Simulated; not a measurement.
**BaTiO3 (Pm-3m), ideal shear of a crystal plane**

Method: DFT r2SCAN, scalar-relativistic, plane waves, PAW. Settings: plane waves to 500 eV, k-mesh 7×7×3 (Γ-centred), Gaussian smearing 0.05 eV. Spin–orbit coupling is left out, which matters for the heavy elements here. No spin polarisation. Energies are free energies at this smearing, counted from the undisturbed cell; pressure is positive in compression.

Zero of the scan (relaxed at this level; it needn't be the usual structure):

```xyz
15
Lattice="-3.9940 0.0000 0.0000 0.0000 -3.9940 0.0000 0.0000 0.0000 11.9823" Properties=species:S:1:pos:R:3 pbc="T T T"
Ba    0.0000    0.0000   10.9836
Ba    0.0000    0.0000    2.9954
Ba    0.0000    0.0000    6.9895
Ti   -1.9970   -1.9970    0.9983
Ti   -1.9970   -1.9970    4.9924
Ti   -1.9970   -1.9970    8.9865
O    -1.9970   -1.9970    2.9954
O    -1.9970   -1.9970    6.9895
O    -1.9970   -1.9970   10.9836
O    -1.9970    0.0000    0.9983
O    -1.9970    0.0000    4.9924
O    -1.9970    0.0000    8.9865
O     0.0000   -1.9970    0.9983
O     0.0000   -1.9970    4.9924
O     0.0000   -1.9970    8.9865
```

The cut lies on the cell's a–b face, a (0 0 1) plane (indices in the standard cell, whose axes needn't be the Cartesian ones shown) of area 15.95 Å², between layers 2.00 Å apart. Vector c is tilted by f times 1·a + 0·b (length 3.994 Å) with the atoms' Cartesian places fixed: one unrelaxed fault a cell. The traction is dγ/du, the slope of γ against the slip u in Å. Some rows repeat others by symmetry and weren't run.

```
     f  γ (mJ/m²) traction (GPa)
0.0000          0             0.0
0.1000        481            24.2
0.2000       1910            46.6
0.3000       4061            58.2
0.4000       6233            45.3
0.5000       7224             0.0
0.6000       6233           -45.3
0.7000       4061           -58.2
0.8000       1910           -46.6
0.9000        481           -24.2
```

Question: Read off the first barrier and the stress needed to climb it, and compare with Frenkel's sinusoid.

Answer: The first sampled maximum lies at f = 0.500, a slip of 2.00 Å, with γ ≈ 7224 mJ/m², which stands in for the unstable fault energy γ_us, and the steepest sampled slope before it is 58.2 GPa. A sinusoid γ = γ_us sin²(πu/λ) with its maximum there has λ = 3.99 Å and a largest slope πγ_us/λ = 56.8 GPa (1 mJ/m² per Å = 0.01 GPa).

Question: Is there a metastable fault on this line?

Answer: Apart from points where γ returns to about zero, no local minimum shows among the samples, so at this sampling the line offers no fault for a dislocation to split on; a fault can still lie off the line.

The cut is rigid; relaxing the faces lowers these energies and usually the stresses.

The gap closes along the scan, which can put kinks into the curve.

Cost: 6 runs of about 15 core-minutes in all, on Arm Neoverse V1 (shared hosts).